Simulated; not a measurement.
**Gradients around a point defect in ZrO2 with vanadium replacing Zr**

Defect: vanadium replacing Zr, cell charge +1, 48 atoms; a supercell of ZrO2 (baddeleyite type, P2_1/c) built from a COD entry (perhaps calculated rather than measured), with the ions relaxed around the defect (PBE).

```cif
data_structure
_symmetry_space_group_name_H-M 'P 1'
_symmetry_Int_Tables_number 1
_cell_length_a 9.5204
_cell_length_b 8.5545
_cell_length_c 9.5204
_cell_angle_alpha 110.777
_cell_angle_beta 113.754
_cell_angle_gamma 108.052
_cell_volume 563.04
loop_
_atom_site_label
_atom_site_type_symbol
_atom_site_fract_x
_atom_site_fract_y
_atom_site_fract_z
_atom_site_occupancy
V1 V 0.11960 0.21914 0.14053 1
Zr2 Zr 0.62760 0.73860 0.15289 1
Zr3 Zr 0.62588 0.24281 0.65940 1
Zr4 Zr 0.12836 0.74574 0.66147 1
Zr5 Zr 0.41307 0.50471 0.62405 1
Zr6 Zr 0.91841 0.01094 0.62802 1
Zr7 Zr 0.91616 0.49838 0.13345 1
Zr8 Zr 0.41476 0.00100 0.13287 1
Zr9 Zr 0.87088 0.75115 0.84210 1
Zr10 Zr 0.37563 0.25755 0.84063 1
Zr11 Zr 0.37737 0.75405 0.34474 1
Zr12 Zr 0.87025 0.25641 0.33662 1
Zr13 Zr 0.59266 0.50699 0.37428 1
Zr14 Zr 0.08745 0.99138 0.36363 1
Zr15 Zr 0.08402 0.49080 0.86342 1
Zr16 Zr 0.58186 0.99119 0.86552 1
O17 O 0.62239 0.46386 0.60569 1
O18 O 0.11978 0.96355 0.60149 1
O19 O 0.12465 0.43724 0.12163 1
O20 O 0.61303 0.96186 0.10627 1
O21 O 0.13989 0.28684 0.37898 1
O22 O 0.64571 0.79367 0.39961 1
O23 O 0.63735 0.28717 0.90147 1
O24 O 0.13818 0.79040 0.90527 1
O25 O 0.41797 0.56681 0.42627 1
O26 O 0.89378 0.04360 0.40021 1
O27 O 0.88856 0.53460 0.90122 1
O28 O 0.38242 0.03723 0.89987 1
O29 O 0.86391 0.72927 0.60732 1
O30 O 0.35706 0.21442 0.59155 1
O31 O 0.35471 0.70897 0.09566 1
O32 O 0.85014 0.20921 0.09399 1
O33 O 0.31430 0.21571 0.19101 1
O34 O 0.84040 0.70721 0.19233 1
O35 O 0.83849 0.20526 0.69760 1
O36 O 0.33523 0.70516 0.69421 1
O37 O 0.48471 0.53949 0.87619 1
O38 O 0.99231 0.05807 0.89919 1
O39 O 0.97900 0.54245 0.38065 1
O40 O 0.48171 0.04282 0.37845 1
O41 O 0.66467 0.79384 0.81027 1
O42 O 0.16157 0.29031 0.80592 1
O43 O 0.15863 0.78130 0.29275 1
O44 O 0.65245 0.28876 0.30351 1
O45 O 0.51156 0.45722 0.12061 1
O46 O 0.00993 0.96563 0.11703 1
O47 O 0.01225 0.45800 0.62066 1
O48 O 0.50933 0.95924 0.61952 1
```

Sites (sets of like atoms) are named by element and the number of their first atom in this list.

The defect sits at fractional position (0.1196, 0.2191, 0.1405).

All values are calculated (DFT, PBE, plane waves and PAW, scalar-relativistic, 420 eV cutoff, Γ-centred 3×3×3 k-points, Fermi–Dirac smearing 0.01 eV, cell charge +1), not measured.

C_Q = eQV_zz/h, which is 24.18 MHz for Q = 1 b and V_zz = 10²¹ V/m²; η = (V_xx − V_yy)/V_zz.

Moments used: Q(51V) = -52.00 mb; Q(17O) = -25.58 mb; Q(91Zr) = -176.0 mb.

The last gradient column comes from a run on the pure host: its own cell of 12 atoms at the same lattice, PBE, 5×5×5 k-points, ions relaxed with PBE. Small differences can come from the two k-meshes. Its pressure is 5 GPa.

Task: List the sites by distance from the defect with their parameters.

Result: The run is not spin-polarised.

```csv
site,atoms alike,distance (Å),V_zz (10²¹ V/m²),η,C_Q (MHz),V_zz (η) in the pure host
V,1,0.00,5.11,0.28,-6.42,Zr 5.39 (0.13)
O33,1,1.73,3.08,0.77,-1.90,1.02 (0.80)
O38,1,1.77,4.07,0.41,-2.52,1.02 (0.80)
O19,1,1.92,3.71,0.66,-2.30,1.09 (0.74)
O46,1,1.98,4.28,0.21,-2.65,1.02 (0.80)
O21,1,2.04,3.83,0.33,-2.37,1.09 (0.74)
Zr9,1,3.22,7.57,0.41,-32.2,5.39 (0.13)
Zr8,1,3.83,9.26,0.86,-39.4,5.39 (0.13)
Zr6,1,3.85,9.97,0.38,-42.4,5.39 (0.13)
Zr2,1,5.26,7.25,0.05,-30.8,5.39 (0.13)
O37,1,5.43,1.30,0.13,-0.806,1.02 (0.80)
```

The nearest sites are listed, then the nearest (where missing) and the farthest of each element, and those where the tensor moves most: 11 of 48 sites, with |V_zz| up to 10.28 on the others.

Against the pure host, among the host's own atoms, the gradient tensor moves most on Zr8 at 3.83 Å, by 11.18 along its most changed direction (V_zz from 5.39 to 9.26, now along another axis); on O37, the farthest listed (5.43 Å), it moves by 0.61. On O19, O46, O21 and Zr8 the largest value lies along another axis than in the host, so the two V_zz can't be compared directly.

The impurity has 5 O at 1.73–2.04 Å.

The defect repeats with the cell of 48 atoms, so it feels its images. Zr2 and O37 lie about as near to a second image as to the first, so V_zz and η there (zeros too) aren't those beside a lone defect. A uniform background compensates the cell's charge. Without spin–orbit coupling (the program notes it for Zr) the gradients can shift by some per cent, and by up to a factor of two, as the program warns. Where η is near 1 the sign of V_zz means little.

Timing: of two timed runs behind this (inputs of 12 to 48 atoms), the shorter took 3.6 min of wall time and the longer 12 min, on 1 to 4 threads of Arm Neoverse N1 or Arm Neoverse V1. Launch command of the longer: `dft run input.yaml --threads 4 --pin off --max-ram 8192MiB --backend cpu --events-out ev --progress --plain --runs-dir out`. The machines were shared, and the program was a development build.
